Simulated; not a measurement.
# Ti₂Pd: strain energy, fitted

Ti₂Pd, I4/mmm, a = 3.122 Å, c = 9.971 Å. The structure is a COD entry; whether it is the stable form wasn't checked. The program: PBE, PAW, 420 eV, Γ-centred 12×12×4 mesh on 6 atoms, Gaussian smearing 0.10 eV; no spin polarisation. Series: biaxial strain in the a-b plane, c and atoms relaxed; x is the strain in per cent. y is the free energy over the unstrained cell, V0 = 16.200 Å³/atom.

| x (%) | y (meV/atom) |
| --- | --- |
| -3.0 | 9.86 |
| -2.0 | 4.77 |
| -1.0 | 1.18 |
| 0.0 | 0.00 |
| 1.0 | 1.70 |
| 2.0 | ? |

Problem. Fit y = c2 x² + c3 x³ to the other rows, turn c2 into a modulus, and predict the missing energy.

Solution. Least squares on the rows shown. y = 1.443 x² + 0.1170 x³. In eV per unit strain² c2 is 14.43; M is the biaxial modulus (E = M V0 ε²): 14.43 × 160.2 / (16.200) = 143 GPa. The unstrained cell keeps some stress along the strain, worth a slope of 0.10 meV/atom per %, which the form leaves out. At x = 2.0 the fit asked for gives 6.71 meV/atom. The run gave 6.71 meV/atom, the same to the digits shown. The form still works here, 25 % of the fitted range beyond its end.

Wall-clock times with 6 atoms in the input, where recorded: PBE single point, 18 s; PBE cell relaxation (5 runs), 86 s to 1.9 min each. They ran on one thread (processor not recorded). This isn't a like-for-like benchmark. The program was a development build.
